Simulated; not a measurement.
# CaBr2: field gradients at two levels of theory

Cell: a Materials Project structure (computed, not necessarily an observed phase), whose atoms a relaxation with PBE at fixed cell left in place.

Space group P4_2/mnm (No. 136); a = 6.8081, c = 4.3799 Å.

| site | Wyckoff | site symmetry | x | y | z |
| --- | --- | --- | --- | --- | --- |
| Ca | 2a | m.mm | 0.0000 | 0.0000 | 0.0000 |
| Br | 4f | m.2m | 0.8023 | 0.1977 | 0.5000 |

One atom of each set is listed.

First run. Computed with an electronic-structure code: DFT, PBE, plane waves and PAW, scalar-relativistic, 420 eV cutoff, Γ-centred 5×5×8 k-points, Fermi–Dirac smearing 0.01 eV.

```csv
site,V_zz (10²¹ V/m²),η
Ca,-0.63,0.24
Br,-12.35,0.50
```

Second run. The same atoms and settings, except that the functional is r2SCAN and the cutoff is 500 eV.

(1) Given the first result, estimate the second.

Results:

(1) 

```tsv
site	V_zz	η	change of V_zz
Ca	-0.62	0.27	+0.01
Br	-11.26	0.46	+1.09
```

The largest change of V_zz is on Br, from -12.35 to -11.26. In per cent, |V_zz| changes by -3 on Ca, -9 on Br (all sites that start above 0.5).

Of two timed runs behind this (inputs of 6 atoms), the shorter needed 44 s of wall time and the longer 56 s, on one thread of Arm Neoverse N1. The hosts were shared, so the times are rough. The program was a development build.
